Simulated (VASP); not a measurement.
# YN (Fm-3m) in VASP: reference runs

Reference runs on YN: the cell as given and a disturbed copy.

Everything below comes from runs of VASP 6.6.1. Logs are shortened: lines on timing, memory, paths and dates and some standing lists are left out, and cuts for length are marked.

### Step 1. Starting point

It takes space group Fm-3m (No. 225, cubic). The conventional cell has a = 4.877 Å, b = 4.877 Å, c = 4.877 Å, α = 90.00°, β = 90.00°, γ = 90.00°. Y (site symmetry m-3m) is surrounded by 6 N at 2.44 Å. N (site symmetry m-3m) has 6 Y at 2.44 Å as nearest neighbours.

### Step 2. Single point, PBE

The input, INCAR:

```
ALGO = Normal
EDIFF = 1E-7
ENCUT = 520
GGA = PE
ISIF = 2
ISMEAR = -1
LASPH = True
LCHARG = True
LELF = True
LREAL = False
LVHAR = True
LWAVE = False
NBANDS = 15
NELM = 100
PREC = Accurate
SIGMA = 0.05
```

The input, KPOINTS:

```
k-points
0
Gamma
  9 9 9
```

The input, POSCAR:

```
YN
1.0
    0.0000000000      2.4385000000      2.4385000000
    2.4385000000      0.0000000000      2.4385000000
    2.4385000000      2.4385000000      0.0000000000
Y N
1 1
Direct
    0.0000000000      0.0000000000      0.0000000000
    0.5000000000      0.5000000000      0.5000000000
```

Potentials or basis: VASP PAW PBE potentials, release 64 (Y_sv, N).

The run is started by

```console
> cat potpaw_PBE.64/Y_sv/POTCAR potpaw_PBE.64/N/POTCAR > POTCAR
> mpirun -np 1 vasp_std > vasp.out
```

OUTCAR:

```text
EDIFF = 1E-7
   ENCUT = 520
   GGA = PE
   ISIF = 2
   ISMEAR = -1
   LASPH = True
   LREAL = False
   NELM = 100
   PREC = Accurate

 ion  position               nearest neighbor table
   1  0.000  0.000  0.000-   2 2.44   2 2.44   2 2.44   2 2.44   2 2.44   2 2.44
   2  0.500  0.500  0.500-   1 2.44   1 2.44   1 2.44   1 2.44   1 2.44   1 2.44

  LATTYP: Found a face centered cubic cell.
 ALAT       =     4.8770000000

  Lattice vectors:

 A1 = (   0.0000000000,   2.4385000000,   2.4385000000)
 A2 = (   2.4385000000,   0.0000000000,   2.4385000000)
 A3 = (   2.4385000000,   2.4385000000,   0.0000000000)

Analysis of symmetry for initial positions (statically):
=====================================================================
 Subroutine PRICEL returns:
 Original cell was already a primitive cell.

 Routine SETGRP: Setting up the symmetry group for a
 face centered cubic supercell.

 Subroutine GETGRP returns: Found 48 space group operations
 (whereof 48 operations were pure point group operations)
 out of a pool of 48 trial point group operations.

The static configuration has the point symmetry O_h .

Analysis of symmetry for dynamics (positions and initial velocities):
=====================================================================
 Subroutine PRICEL returns:
 Original cell was already a primitive cell.

 Routine SETGRP: Setting up the symmetry group for a
 face centered cubic supercell.

 Subroutine GETGRP returns: Found 48 space group operations
 (whereof 48 operations were pure point group operations)
 out of a pool of 48 trial point group operations.

The dynamic configuration has the point symmetry O_h .

 Subroutine INISYM returns: Found 48 space group operations
 (whereof 48 operations are pure point group operations),
 and found     1 'primitive' translations

----------------------------------------------------------------------------------------

                                     Primitive cell

  volume of cell :      29.0000

  direct lattice vectors                    reciprocal lattice vectors
     0.000000000  2.438500000  2.438500000    -0.205044084  0.205044084  0.205044084
     2.438500000  0.000000000  2.438500000     0.205044084 -0.205044084  0.205044084
     2.438500000  2.438500000  0.000000000     0.205044084  0.205044084 -0.205044084

  length of vectors
     3.448559772  3.448559772  3.448559772     0.355146772  0.355146772  0.355146772

  position of ions in fractional coordinates (direct lattice)
     0.000000000  0.000000000  0.000000000
     0.500000000  0.500000000  0.500000000

  ion indices of the primitive-cell ions
   primitive index   ion index
                 1           1
                 2           2

----------------------------------------------------------------------------------------

 KPOINTS: k-points

Automatic generation of k-mesh.
 Grid dimensions read from file:
 generate k-points for:    9    9    9

 Generating k-lattice:

  Cartesian coordinates                     Fractional coordinates (reciprocal lattice)
    -0.022782676  0.022782676  0.022782676     0.111111111  0.000000000  0.000000000
     0.022782676 -0.022782676  0.022782676     0.000000000  0.111111111  0.000000000
     0.022782676  0.022782676 -0.022782676     0.000000000  0.000000000  0.111111111

  Length of vectors
     0.039460752  0.039460752  0.039460752

  Shift w.r.t. Gamma in fractional coordinates (k-lattice)
     0.000000000  0.000000000  0.000000000

 Subroutine IBZKPT returns following result:
 ===========================================

 Found     35 irreducible k-points:

 Following reciprocal coordinates:
            Coordinates               Weight
  0.000000  0.000000  0.000000      1.000000
  0.111111  0.000000  0.000000      8.000000
  0.222222  0.000000  0.000000      8.000000
  0.333333  0.000000  0.000000      8.000000
  0.444444  0.000000  0.000000      8.000000
  0.111111  0.111111  0.000000      6.000000
[... 27 lines left out ...]
 -0.333333  0.444444  0.111111     24.000000
 -0.333333  0.444444  0.222222     24.000000
   k-points           NKPTS =     35   k-points in BZ     NKDIM =     35   number of bands    NBANDS=     15
   number of dos      NEDOS =    301   number of ions     NIONS =      2
   total plane-waves  NPLWV =  21952
   dimension x,y,z NGX =    28 NGY =   28 NGZ =   28
   dimension x,y,z NGXF=    56 NGYF=   56 NGZF=   56
   ions per type =               1   1
   NGX,Y,Z   is equivalent  to a cutoff of  13.50, 13.50, 13.50 a.u.
   NGXF,Y,Z  is equivalent  to a cutoff of  27.00, 27.00, 27.00 a.u.
 SYSTEM =  unknown system
   PREC   = accura    normal or accurate (medium, high low for compatibility)
   ISTART =      0    job   : 0-new  1-cont  2-samecut
   ICHARG =      2    charge: 1-file 2-atom 10-const
   ISPIN  =      1    spin polarized calculation?
   LNONCOLLINEAR =      F non collinear calculations
   LSORBIT =      F    spin-orbit coupling
   LASPH  =      T    aspherical Exc in radial PAW
   ENCUT  =  520.0 eV  38.22 Ry    6.18 a.u.   6.41  6.41  6.41*2*pi/ulx,y,z
   NELM   =    100;   NELMIN=  2; NELMDL= -5     # of ELM steps
   EDIFF  = 0.1E-06   stopping-criterion for ELM
   LREAL  =      F    real-space projection
   EDIFFG = 0.1E-05   stopping-criterion for IOM
   NSW    =      0    number of steps for IOM
   IBRION =     -1    ionic relax: 0-MD 1-quasi-New 2-CG
   NFREE  =      0    steps in history (QN), initial steepest desc. (CG)
   ISIF   =      2    stress and relaxation
   ISYM   =      2    0-nonsym 1-usesym 2-fastsym
   POTIM  = 0.5000    time-step for ionic-motion
   TEBEG  =    0.0;   TEEND  =   0.0 temperature during run
   PSTRESS=    0.0 pullay stress
   NELECT =      16.0000    total number of electrons
   NUPDOWN=      -1.0000    fix difference up-down
   EMIN   =  10.00;   EMAX   =-10.00  energy-range for DOS
   EFERMI =   0.00;   METHOD = LEGACY
   ISMEAR =    -1;   SIGMA  =   0.05  broadening in eV -4-tet -1-fermi 0-gaus
   EFERMI_NEDOS =   21; number of points for ismear=-14 and -15
   IALGO  =     38    algorithm
   IMIX   =      4    mixing-type and parameters
     AMIX     =   0.40;   BMIX     =  1.00
     AMIX_MAG =   1.60;   BMIX_MAG =  1.00
  volume/ion in A,a.u.               =      14.50        97.85
  Fermi-wavevector in a.u.,A,eV,Ry     =   1.342710  2.537353 24.529520  1.802869
  Thomas-Fermi vector in A             =   2.470842
   LORBIT       =      0    0 simple, 1 ext, 2 COOP (PROOUT), +10 PAW based schemes
   GGA     = PE    functional components
   LHFCALC =     F    Hartree Fock is set to
   AEXX    =    0.0000 exact exchange contribution
   IVDW    =     0    specifies the selected vdW correction
   LEPSILON=     F    determine dielectric tensor
   LRPA    =     F    only Hartree local field effects (RPA)
 non-spin polarized calculation
  energy-cutoff  :      520.00
  volume of cell :       29.00
 maximum number of plane-waves:       797
 NGX is ok and might be reduce to    28
   NGX = 13   NGY = 13   NGZ = 13

 number of electron      16.0000002 magnetization

 Free energy of the ion-electron system (eV)
  ---------------------------------------------------
  ext. energy  EPLUGINS =         0.00000000
  ---------------------------------------------------
  free energy    TOTEN  =       -18.22385945 eV

  energy without entropy =      -18.22349880  energy(sigma->0) =      -18.22367912

 E-fermi :   4.2982     XC(G=0): -11.2819

 val. band max:        4.1975072143   @ k =   0.0000   0.0000   0.0000
 cond. band min:       4.4339901414   @ k =   0.4444   0.4444   0.0000
 fundamental gap:      0.2364829272
 Fermi energy:         4.2981720681

 k-point     1 :       0.0000    0.0000    0.0000
  band No.  band energies     occupation
      1     -36.6021      2.00000
      2     -16.2391      2.00000
      3     -16.2391      2.00000
      4     -16.2391      2.00000
      5      -8.7351      2.00000
      6       4.1975      1.76437
      7       4.1975      1.76437
      8       4.1975      1.76437
      9       7.3499      0.00000
     10       7.3499      0.00000
     11       7.3499      0.00000
     12       8.4184      0.00000
     13       9.3474      0.00000
     14       9.3474      0.00000
     15      15.0555      0.00000

 k-point     2 :       0.1111    0.0000    0.0000
  band No.  band energies     occupation
      1     -36.5878      2.00000
      2     -16.3946      2.00000
      3     -16.2492      2.00000
      4     -16.2492      2.00000
      5      -8.5179      2.00000
      6       3.4488      2.00000
      7       3.7853      1.99993
      8       3.7853      1.99993
      9       7.4422      0.00000
     10       7.6522      0.00000
     11       7.6522      0.00000
     12       9.1161      0.00000
     13       9.9679      0.00000
     14       9.9679      0.00000
     15      15.8517      0.00000

 k-point     3 :       0.2222    0.0000    0.0000
  band No.  band energies     occupation
      1     -36.5515      2.00000
      2     -16.7593      2.00000
      3     -16.2748      2.00000
      4     -16.2748      2.00000
      5      -7.9842      2.00000
      6       2.0885      2.00000
      7       3.0044      2.00000
      8       3.0044      2.00000
      9       7.7435      0.00000
     10       8.4441      0.00000
     11       8.4441      0.00000
     12      10.4878      0.00000
     13      11.3929      0.00000
     14      11.3929      0.00000
     15      17.6037      0.00000
[... 541 lines left out ...]
 k-point    34 :      -0.3333    0.4444    0.1111
  band No.  band energies     occupation
      1     -36.4405      2.00000
      2     -16.9633      2.00000
      3     -16.7960      2.00000
      4     -16.5636      2.00000
      5      -7.8789      2.00000
      6       2.2101      2.00000
      7       2.6303      2.00000
      8       2.8654      2.00000
      9       6.7192      0.00000
     10       9.9205      0.00000
     11      11.6990      0.00000
     12      11.9475      0.00000
     13      12.8766      0.00000
     14      16.1001      0.00000
     15      16.4804      0.00000

 k-point    35 :      -0.3333    0.4444    0.2222
  band No.  band energies     occupation
      1     -36.4420      2.00000
      2     -16.9389      2.00000
      3     -16.7867      2.00000
      4     -16.6027      2.00000
      5      -7.7662      2.00000
      6       1.9298      2.00000
      7       2.5967      2.00000
      8       2.6992      2.00000
      9       7.7031      0.00000
     10       8.8655      0.00000
     11      11.6071      0.00000
     12      12.0161      0.00000
     13      13.1875      0.00000
     14      16.4748      0.00000
     15      17.1307      0.00000

------------------------ aborting loop because EDIFF is reached ----------------------------------------

  FORCE on cell =-STRESS in cart. coord.  units (eV):
  Direction    XX          YY          ZZ          XY          YZ          ZX
  --------------------------------------------------------------------------------------
  -------------------------------------------------------------------------------------
  Total        0.5024086      0.5024086      0.5024086     -0.0000000     -0.0000000     -0.0000000
  in kB       27.7567995     27.7567995     27.7567995     -0.0000000     -0.0000000     -0.0000000
  external PRESSURE =      27.7567995 kB  Pullay stress =       0.0000000 kB

 VOLUME and BASIS-vectors are now :
 -----------------------------------------------------------------------------
  energy-cutoff  :      520.00
  volume of cell :       29.00
      direct lattice vectors                 reciprocal lattice vectors
     0.000000000  2.438500000  2.438500000    -0.205044084  0.205044084  0.205044084
     2.438500000  0.000000000  2.438500000     0.205044084 -0.205044084  0.205044084
     2.438500000  2.438500000  0.000000000     0.205044084  0.205044084 -0.205044084

 POSITION                                       TOTAL-FORCE (eV/Angst)
 -----------------------------------------------------------------------------------
      0.00000      0.00000      0.00000        -0.000000     -0.000000     -0.000000
      2.43850      2.43850      2.43850         0.000000      0.000000      0.000000
 -----------------------------------------------------------------------------------
    total drift:                                0.000000      0.000000      0.000000

  FREE ENERGIE OF THE ION-ELECTRON SYSTEM (eV)
  ---------------------------------------------------
  free  energy   TOTEN  =       -18.2238594471 eV

  energy  without entropy=      -18.2234987997  energy(sigma->0) =      -18.22367912
```

It took 55 s on 1 thread of AMD EPYC 7R43 (Zen 3), shared host; peak memory 0.14 GiB.

Results:

```
Free energy            : -18.2239 eV
Pressure               : 2.8 GPa
Band gap on the k mesh : 0.24 eV, indirect (least direct gap 0.64 eV)
```

Caveat: an odd mesh through Γ misses points on the zone boundary, where band edges often lie.

### Step 3. Single point, PBE (atoms moved at random, drawn with an rms of 0.05 Å)

The input, INCAR:

```
  PREC = Accurate
  ENCUT = 520
  EDIFF = 1E-7
  ISMEAR = -1
  SIGMA = 0.05
  LREAL = F
  LASPH = T
  NELM = 60
  ALGO = Normal
  ISIF = 2
  LWAVE = F
  LCHARG = F
  GGA = PE
  NBANDS = 15
```

The input, KPOINTS:

```
Automatic mesh
0
Gamma
  9 9 9
```

The input, POSCAR:

```
YN
1.0
    0.0000000000      2.4385000000      2.4385000000
    2.4385000000      0.0000000000      2.4385000000
    2.4385000000      2.4385000000      0.0000000000
Y N
1 1
Direct
    0.0119270000     -0.0177810000      0.0177320000
    0.4902740000      0.5050990000      0.5082670000
```

Potentials or basis: VASP PAW PBE potentials, release 64 (Y_sv, N).

The run is started by

```console
> cat potpaw_PBE.64/Y_sv/POTCAR potpaw_PBE.64/N/POTCAR > POTCAR
> mpirun -np 1 vasp_std > vasp.out
```

It took 4.6 min on 1 thread of AMD EPYC 7R43 (Zen 3), shared host; peak memory 0.29 GiB.

The run converged. Its results:

| Item | Value |
| --- | --- |
| Free energy | -18.2182 eV |
| Pressure | 3.0 GPa |
| Largest force | 0.162 eV/Å |
| Band gap on the k mesh | 0.34 eV, indirect (least direct gap 0.70 eV) |

Forces in eV/Å, atoms in the order of the input:
```
Y    0.053 -0.153  0.005
N   -0.053  0.153 -0.005
```

Stress tensor (GPa, compression positive):
```
2.73 0.08 0.00
0.08 3.74 0.01
0.00 0.01 2.49
```

Levels at points of the mesh, in eV from the valence-band top:
```tsv
k point	band 4	band 5	band 6	band 7	band 8	band 9	band 10	band 11	band 12	band 13
(0.00, 0.00, 0.00)	-20.38	-12.89	-0.02	-0.01	0.00	3.20	3.27	3.27	4.25	5.21
```

Caveat: an odd mesh through Γ misses points on the zone boundary, where band edges often lie.
